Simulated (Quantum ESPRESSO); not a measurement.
# HfS2 (P-3m1) in Quantum ESPRESSO: further runs, part 2 of 3

Quantum ESPRESSO 7.5. Earlier steps stand in the parts before.

### 3 Phonons, vdW-DF-cx

Contents of pw.in:

```
&CONTROL
  calculation = 'scf'
  prefix = 'pwscf'
  outdir = './tmp'
  pseudo_dir = './pseudo'
  tprnfor = .true.
  tstress = .true.
  disk_io = 'low'
/
&SYSTEM
  ibrav = 0
  nat = 3
  ntyp = 2
  ecutwfc = 58
  nbnd = 19
  input_dft = 'vdw-df-cx'
  occupations = 'smearing'
  smearing = 'fd'
  degauss = 0.00367493
/
&ELECTRONS
  conv_thr = 6d-10
  electron_maxstep = 120
  mixing_beta = 0.5
/
ATOMIC_SPECIES
Hf   178.4900 Hf.upf
S     32.0600 S.upf
CELL_PARAMETERS angstrom
   3.6396641800    0.0000000000    0.0000000000
  -1.8198320900    3.1520416411    0.0000000000
   0.0000000000    0.0000000000    6.0555624700
ATOMIC_POSITIONS crystal
Hf     0.0000000000    0.0000000000    0.0000000000
S      0.3333333333    0.6666666667    0.2360479500
S      0.6666666667    0.3333333333    0.7639520500
K_POINTS automatic
6 6 4 0 0 1
```

Contents of relax.in:

```
&CONTROL
  calculation = 'vc-relax'
  prefix = 'pwscf'
  outdir = './tmp'
  pseudo_dir = './pseudo'
  tprnfor = .true.
  tstress = .true.
  disk_io = 'low'
  nstep = 40
  forc_conv_thr = 0.0001
  etot_conv_thr = 1d-06
/
&SYSTEM
  ibrav = 0
  nat = 3
  ntyp = 2
  ecutwfc = 58
  nbnd = 19
  input_dft = 'vdw-df-cx'
  occupations = 'smearing'
  smearing = 'fd'
  degauss = 0.00367493
/
&ELECTRONS
  conv_thr = 6d-10
  electron_maxstep = 120
  mixing_beta = 0.5
/
&IONS
  ion_dynamics = 'bfgs'
/
&CELL
  cell_dynamics = 'bfgs'
  press = 0
  press_conv_thr = 0.2
/
ATOMIC_SPECIES
Hf   178.4900 Hf.upf
S     32.0600 S.upf
CELL_PARAMETERS angstrom
   3.6396641800    0.0000000000    0.0000000000
  -1.8198320900    3.1520416411    0.0000000000
   0.0000000000    0.0000000000    6.0555624700
ATOMIC_POSITIONS crystal
Hf     0.0000000000    0.0000000000    0.0000000000
S      0.3333333333    0.6666666667    0.2360479500
S      0.6666666667    0.3333333333    0.7639520500
K_POINTS automatic
6 6 4 0 0 1
```

Contents of scf2.in:

```
&CONTROL
  calculation = 'scf'
  prefix = 'pwscf'
  outdir = './tmp'
  pseudo_dir = './pseudo'
  tprnfor = .true.
  tstress = .true.
  disk_io = 'low'
/
&SYSTEM
  ibrav = 0
  nat = 3
  ntyp = 2
  ecutwfc = 58
  nbnd = 19
  input_dft = 'vdw-df-cx'
  occupations = 'fixed'
/
&ELECTRONS
  conv_thr = 1d-13
  electron_maxstep = 120
  mixing_beta = 0.5
  startingpot = 'file'
  startingwfc = 'file'
/
ATOMIC_SPECIES
Hf   178.4900 Hf.upf
S     32.0600 S.upf
CELL_PARAMETERS angstrom
   3.6056055462    0.0000000000    0.0000000000
  -1.8028027731    3.1225459990    0.0000000000
   0.0000000000    0.0000000000    5.8171382388
ATOMIC_POSITIONS crystal
Hf     0.0000000000    0.0000000000    0.0000000000
S      0.3333333333    0.6666666667    0.2498791038
S      0.6666666667    0.3333333333    0.7501208962
K_POINTS automatic
6 6 4 0 0 1
```

Contents of ph.in:

```
phonons of HfS2
&INPUTPH
  prefix = 'pwscf'
  outdir = './tmp'
  tr2_ph = 1d-16
  fildyn = 'dyn'
  niter_ph = 60
  alpha_mix(1) = 0.7
  epsil = .true.
/
0.0000000000 0.0000000000 0.0000000000
```

Contents of dynmat.in:

```
&INPUT
  fildyn = 'dyn'
  asr = 'crystal'
  lperm = .true.
  filout = 'dynmat.eig'
/
```

Contents of dynmat_lo.in:

```
&INPUT
  fildyn = 'dyn'
  asr = 'crystal'
  filout = 'dynmat_lo.eig'
  q(1) = 0
  q(2) = 0
  q(3) = 1
/
```

Potentials or basis: PseudoDojo 0.4.1 SR PBE standard.

Started as:

```console
$ OMP_NUM_THREADS=1 pw.x -in pw.in > pw.out
$ OMP_NUM_THREADS=1 pw.x -in relax.in > relax.out
$ OMP_NUM_THREADS=1 pw.x -in scf2.in > scf2.out
$ OMP_NUM_THREADS=1 ph.x -in ph.in > ph.out
$ OMP_NUM_THREADS=1 dynmat.x -in dynmat.in > dynmat.out
$ OMP_NUM_THREADS=1 dynmat.x -in dynmat_lo.in > dynmat_lo.out
```

pw.out:

```text
This program is part of the open-source Quantum ESPRESSO suite
     for quantum simulation of materials; please cite
         "P. Giannozzi et al., J. Phys.:Condens. Matter 21 395502 (2009);
         "P. Giannozzi et al., J. Phys.:Condens. Matter 29 465901 (2017);
         "P. Giannozzi et al., J. Chem. Phys. 152 154105 (2020);
     in publications or presentations arising from this work. More details at

     IMPORTANT: XC functional enforced from input :
     Exchange-correlation= VDW-DF-CX
                           (   1   4  27   0   1   0   0)
     Any further DFT definition will be discarded
     Please, verify this is what you really want

     Message from routine setup:
     using ibrav=0 with symmetry is DISCOURAGED, use correct ibrav instead

     G-vector sticks info
     --------------------
     sticks:   dense  smooth     PW     G-vecs:    dense   smooth      PW
     Sum         757     757    223                27991    27991    4453

     Using Slab Decomposition
[... 321 lines left out ...]
    13.3978  14.0124  14.9946

          k =-0.1667 0.4811-0.2254 (  3496 PWs)   bands (ev):

   -55.2204 -23.9863 -23.8911 -23.8866  -4.9874  -4.7562   2.3062   3.1886
     4.1119   4.4875   4.7759   5.4028   8.7639  10.0346  10.6814  12.1667
    13.5136  13.8553  14.3655

     the Fermi energy is     7.2356 ev

!    total energy              =    -157.22834177 Ry
     estimated scf accuracy    <          9.8E-11 Ry
     smearing contrib. (-TS)   =      -0.00000005 Ry
     internal energy E=F+TS    =    -157.22834172 Ry

     The total energy is F=E-TS. E is the sum of the following terms:
     one-electron contribution =     -59.95303470 Ry
     hartree contribution      =      36.97058938 Ry
     xc contribution           =     -41.12915591 Ry
     ewald contribution        =     -93.11674049 Ry

     convergence has been achieved in  10 iterations

     Forces acting on atoms (cartesian axes, Ry/au):

     atom    1 type  1   force =     0.00000000    0.00000000    0.00000000
     atom    2 type  2   force =    -0.00000000    0.00000000    0.00595723
     atom    3 type  2   force =     0.00000000    0.00000000   -0.00595723

     Total force =     0.008425     Total SCF correction =     0.000027

     Computing stress (Cartesian axis) and pressure

          total   stress  (Ry/bohr**3)                   (kbar)     P=       -7.04
  -0.00007187   0.00000000   0.00000000          -10.57        0.00        0.00
   0.00000000  -0.00007187   0.00000000            0.00      -10.57        0.00
   0.00000000   0.00000000   0.00000012            0.00        0.00        0.02

=------------------------------------------------------------------------------=
   JOB DONE.
=------------------------------------------------------------------------------=
```

Results:

```
Free energy                                             : -2139.2191 eV
Relaxed volume                                          : 21.83 Å³/atom
Relaxed cell                                            : a = 3.606 Å, b = 3.606 Å, c = 5.817 Å, α = 90.00°, β = 90.00°, γ = 120.00°
Space group after relaxing (to 0.05 Å)                  : P-3m1 (No. 164)
Pressure after relaxing                                 : 0.0 GPa
Electronic dielectric tensor (diagonal)                 : 12.78, 12.78, 5.67
Born charges (mean of the diagonal)                     : Hf +5.56; S -2.92 e
Highest phonon frequency at Γ, LO-TO splitting left out : 327 cm⁻¹
Static dielectric tensor (diagonal)                     : 57.18, 57.18, 6.35
```

The path:
```csv
step,energy change (eV),largest force (eV/Å),pressure (GPa),volume (Å³)
1,0.0000,0.1532,-0.70,69.47
2,-0.0024,0.1520,-0.52,69.22
3,-0.0048,0.1382,-0.38,68.95
4,-0.0073,0.1103,-0.24,68.59
5,-0.0095,0.0662,-0.09,68.08
6,-0.0104,0.0310,-0.01,67.67
7,-0.0113,0.0078,0.02,67.32
8,-0.0128,0.0129,0.05,66.88
9,-0.0148,0.0298,0.08,66.33
10,-0.0171,0.0405,0.11,65.62
11,-0.0183,0.0333,0.09,65.15
12,-0.0186,0.0180,0.01,65.35
13,-0.0187,0.0031,-0.02,65.49
14,-0.0187,0.0010,-0.01,65.49
```

Final structure:
```
Hf S
1.0
     3.60561    0.00000    0.00000
    -1.80280    3.12255    0.00000
     0.00000    0.00000    5.81714
Hf S
1 2
Direct
  0.00000 0.00000 0.00000
  0.33333 0.66667 0.24988
  0.66667 0.33333 0.75012
```

Levels at points of the mesh, in eV from the valence-band top:
```csv
k point,band 9,band 10,band 11,band 12,band 13,band 14,band 15,band 16
"(0.00, 0.00, 0.12)",-2.70,-0.15,0.00,0.00,2.01,2.01,2.67,5.45
```

Phonon frequencies in cm⁻¹ (negative: imaginary):
| q point | frequencies |
| --- | --- |
| (0.000, 0.000, 0.000) | 6 6 6 142 142 257 257 304 327 |

Electronic dielectric tensor:
```
12.78  0.00  0.00
 0.00 12.78  0.00
 0.00  0.00  5.67
```

Born effective charge tensors (e):
atom 1, Hf
```
7.35 0.00 0.00
0.00 7.35 0.00
0.00 0.00 1.98
```
atom 2, S
```
-3.88  0.00  0.00
 0.00 -3.88  0.00
 0.00  0.00 -0.99
```
atom 3, S
```
-3.88  0.00  0.00
 0.00 -3.88  0.00
 0.00  0.00 -0.99
```

Optical modes at Γ, degenerate ones joined, polar ones without the macroscopic field:
```tsv
cm⁻¹	components	symmetry	active in	IR intensity, summed ((D/Å)²/amu)
142	2	Eu	IR	54.88
257	2	Eg	Raman	0.00
304	1	A2u	IR	1.92
327	1	A1g	Raman	0.00
```

Zone-centre frequencies without and with the macroscopic field along z (cm⁻¹):
```csv
,optical modes in rising order
without,142 142 257 257 304 327
with the field,142 142 257 257 322 327
```

Static dielectric tensor, electrons and zone-centre modes:
```
57.18  0.00  0.00
 0.00 57.18  0.00
 0.00  0.00  6.35
```

Caveat: the mesh is thin for the dielectric tensor, Born charges and intensities, which usually come out too large; the potentials were made for another functional, which shifts forces and pressure; the Born charges break their sum rule by 0.27 e, a sign of too thin a mesh.

### 4 Real-space fields, WC, spin-orbit coupling, no magnetisation (atoms moved at random, drawn with an rms of 0.05 Å)

pw.in, as its differences from that of step 3:

```diff
@@ -14,7 +14,9 @@
   ecutwfc = 58
-  nbnd = 19
-  input_dft = 'vdw-df-cx'
+  nbnd = 38
+  input_dft = 'wc'
   occupations = 'smearing'
-  smearing = 'fd'
+  smearing = 'mv'
   degauss = 0.00367493
+  noncolin = .true.
+  lspinorb = .true.
 /
@@ -33,6 +35,6 @@
 ATOMIC_POSITIONS crystal
-Hf     0.0000000000    0.0000000000    0.0000000000
-S      0.3333333333    0.6666666667    0.2360479500
-S      0.6666666667    0.3333333333    0.7639520500
+Hf    -0.0214490000   -0.0113230000   -0.0017610000
+S      0.3331980000    0.6781370000    0.2396030000
+S      0.6563420000    0.3181660000    0.7586700000
 K_POINTS automatic
-6 6 4 0 0 1
+6 6 4 0 0 0
```

Contents of pp_density.in:

```
&INPUTPP
  prefix = 'pwscf'
  outdir = './tmp'
  filplot = 'density.dat'
  plot_num = 0
/
&PLOT
  nfile = 1
  filepp(1) = 'density.dat'
  iflag = 3
  output_format = 6
  fileout = 'density.cube'
/
```

Contents of pp_potential.in:

```
&INPUTPP
  prefix = 'pwscf'
  outdir = './tmp'
  filplot = 'potential.dat'
  plot_num = 11
/
&PLOT
  nfile = 1
  filepp(1) = 'potential.dat'
  iflag = 3
  output_format = 6
  fileout = 'potential.cube'
/
```

Contents of pp_potential_ks.in:

```
&INPUTPP
  prefix = 'pwscf'
  outdir = './tmp'
  filplot = 'potential_ks.dat'
  plot_num = 1
/
&PLOT
  nfile = 1
  filepp(1) = 'potential_ks.dat'
  iflag = 3
  output_format = 6
  fileout = 'potential_ks.cube'
/
```

Potentials or basis: PseudoDojo 0.4 FR PBE standard.

Started as:

```console
$ OMP_NUM_THREADS=1 pw.x -in pw.in > pw.out
$ OMP_NUM_THREADS=1 pp.x -in pp_density.in > pp_density.out
$ OMP_NUM_THREADS=1 pp.x -in pp_potential.in > pp_potential.out
$ OMP_NUM_THREADS=1 pp.x -in pp_potential_ks.in > pp_potential_ks.out
```

pw.out:

```text
This program is part of the open-source Quantum ESPRESSO suite
     for quantum simulation of materials; please cite
         "P. Giannozzi et al., J. Phys.:Condens. Matter 21 395502 (2009);
         "P. Giannozzi et al., J. Phys.:Condens. Matter 29 465901 (2017);
         "P. Giannozzi et al., J. Chem. Phys. 152 154105 (2020);
     in publications or presentations arising from this work. More details at

     IMPORTANT: XC functional enforced from input :
     Exchange-correlation= WC
                           (   1   4  11   4   0   0   0)
     Any further DFT definition will be discarded
     Please, verify this is what you really want

     G-vector sticks info
     --------------------
     sticks:   dense  smooth     PW     G-vecs:    dense   smooth      PW
     Sum         757     757    223                27991    27991    4477

     Using Slab Decomposition

     bravais-lattice index     =            0
     lattice parameter (alat)  =       6.8780  a.u.
     unit-cell volume          =     468.8181 (a.u.)^3
     number of atoms/cell      =            3
     number of atomic types    =            2
     number of electrons       =        24.00
     number of Kohn-Sham states=           38
     kinetic-energy cutoff     =      58.0000  Ry
[... 593 lines left out ...]
          k =-0.5000-0.2887-0.3005 (  3500 PWs)   bands (ev):

   -55.0220 -55.0220 -29.3763 -29.3763 -21.7700 -21.7700 -21.6474 -21.6474
    -5.1062  -5.1062  -4.5507  -4.5507   1.7942   1.7942   3.3338   3.3338
     4.1626   4.1626   4.3760   4.3760   5.5713   5.5713   5.8244   5.8244
     7.7164   7.7164  10.5811  10.5811  10.8659  10.8659  12.3385  12.3385
    12.5017  12.5017  12.9750  12.9750  14.2679  14.2679
[... 163 lines left out ...]
   -55.0220 -55.0220 -29.3763 -29.3761 -21.7533 -21.7527 -21.6651 -21.6650
    -4.9954  -4.9920  -4.6898  -4.6833   2.2875   2.2915   3.2177   3.2275
     4.0654   4.0787   4.4831   4.4910   4.7229   4.7417   5.5027   5.5246
     8.6042   8.6138  10.1606  10.1753  10.7323  10.7451  11.9706  11.9924
    13.0138  13.0372  13.8558  13.8760  14.4694  14.4838

          k =-0.3333-0.3849-0.1503 (  3492 PWs)   bands (ev):

   -55.0220 -55.0220 -29.3764 -29.3758 -21.7534 -21.7520 -21.6665 -21.6632
    -4.9377  -4.9184  -4.7703  -4.7560   2.3535   2.3594   3.3055   3.3102
     4.0598   4.0779   4.4978   4.5366   4.6520   4.6786   5.2425   5.2532
     8.7508   8.7805   9.9960  10.0211  10.7453  10.7598  12.0585  12.0819
    13.5065  13.5218  13.6687  13.6878  14.6181  14.6268
[... 67 lines left out ...]
   -55.0212 -55.0212 -29.3807 -29.3800 -21.7517 -21.7507 -21.6891 -21.6867
    -4.8093  -4.7729  -4.7150  -4.6825   2.8504   2.8518   3.0339   3.0629
     3.2158   3.2416   4.6739   4.6894   4.7566   4.7673   4.8929   4.9073
     9.3422   9.3553  10.0342  10.0546  10.2759  10.2916  12.4766  12.5148
    12.6113  12.6215  14.1803  14.1855  15.6963  15.7923

     the Fermi energy is     7.2566 ev

!    total energy              =    -157.37136147 Ry
     estimated scf accuracy    <          3.0E-11 Ry
     smearing contrib. (-TS)   =      -0.00000000 Ry
     internal energy E=F+TS    =    -157.37136147 Ry

     The total energy is F=E-TS. E is the sum of the following terms:
     one-electron contribution =     -58.45377123 Ry
     hartree contribution      =      36.15959684 Ry
     xc contribution           =     -41.07673586 Ry
     ewald contribution        =     -94.00045122 Ry

     convergence has been achieved in  11 iterations

     Forces acting on atoms (cartesian axes, Ry/au):

     atom    1 type  1   force =     0.00588222    0.00197594    0.00202948
     atom    2 type  2   force =    -0.00156686   -0.01219173   -0.01053834
     atom    3 type  2   force =    -0.00431536    0.01021579    0.00850886

     Total force =     0.022364     Total SCF correction =     0.000012

     Computing stress (Cartesian axis) and pressure

          total   stress  (Ry/bohr**3)                   (kbar)     P=      -22.55
  -0.00012930  -0.00000470   0.00001565          -19.02       -0.69        2.30
  -0.00000470  -0.00020753  -0.00012956           -0.69      -30.53      -19.06
   0.00001565  -0.00012956  -0.00012307            2.30      -19.06      -18.10

=------------------------------------------------------------------------------=
   JOB DONE.
=------------------------------------------------------------------------------=
```

pp_density.out:

```text
This program is part of the open-source Quantum ESPRESSO suite
     for quantum simulation of materials; please cite
         "P. Giannozzi et al., J. Phys.:Condens. Matter 21 395502 (2009);
         "P. Giannozzi et al., J. Phys.:Condens. Matter 29 465901 (2017);
         "P. Giannozzi et al., J. Chem. Phys. 152 154105 (2020);
     in publications or presentations arising from this work. More details at

     IMPORTANT: XC functional enforced from input :
     Exchange-correlation= WC
                           (   1   4  11   4   0   0   0)
     Any further DFT definition will be discarded
     Please, verify this is what you really want

     G-vector sticks info
     --------------------
     sticks:   dense  smooth     PW     G-vecs:    dense   smooth      PW
     Sum         757     757    223                27991    27991    4477

     Using Slab Decomposition

     Calling punch_plot, plot_num =   0
     Writing data to file  density.dat
     Reading data from file  density.dat

     Writing data to be plotted to file density.cube
     Plot Type: 3D                     Output format: Gaussian cube

=------------------------------------------------------------------------------=
   JOB DONE.
=------------------------------------------------------------------------------=
```

pp_potential.out:

```text
This program is part of the open-source Quantum ESPRESSO suite
     for quantum simulation of materials; please cite
         "P. Giannozzi et al., J. Phys.:Condens. Matter 21 395502 (2009);
         "P. Giannozzi et al., J. Phys.:Condens. Matter 29 465901 (2017);
         "P. Giannozzi et al., J. Chem. Phys. 152 154105 (2020);
     in publications or presentations arising from this work. More details at

     IMPORTANT: XC functional enforced from input :
     Exchange-correlation= WC
                           (   1   4  11   4   0   0   0)
     Any further DFT definition will be discarded
     Please, verify this is what you really want

     G-vector sticks info
     --------------------
     sticks:   dense  smooth     PW     G-vecs:    dense   smooth      PW
     Sum         757     757    223                27991    27991    4477

     Using Slab Decomposition

     Calling punch_plot, plot_num =  11
     Writing data to file  potential.dat
     Reading data from file  potential.dat

     Writing data to be plotted to file potential.cube
     Plot Type: 3D                     Output format: Gaussian cube

=------------------------------------------------------------------------------=
   JOB DONE.
=------------------------------------------------------------------------------=
```

What came out:

```
Free energy            : -2141.1465 eV
Pressure               : -2.3 GPa
Largest force          : 0.416 eV/Å
Band gap on the k mesh : 0.98 eV, indirect (least direct gap 1.87 eV)
```

Forces on the atoms (eV/Å):
```
Hf   0.151  0.051  0.052
S   -0.040 -0.313 -0.271
S   -0.111  0.263  0.219
```

Stress tensor (GPa, compression positive):
```
-1.90 -0.07  0.23
-0.07 -3.05 -1.91
 0.23 -1.91 -1.81
```

Caveat: the potentials were made for another functional, which shifts forces and pressure; this smearing can shift energies of a crystal with a gap. A k mesh can miss the band edges.

(Part 2 of 3 ends here.)
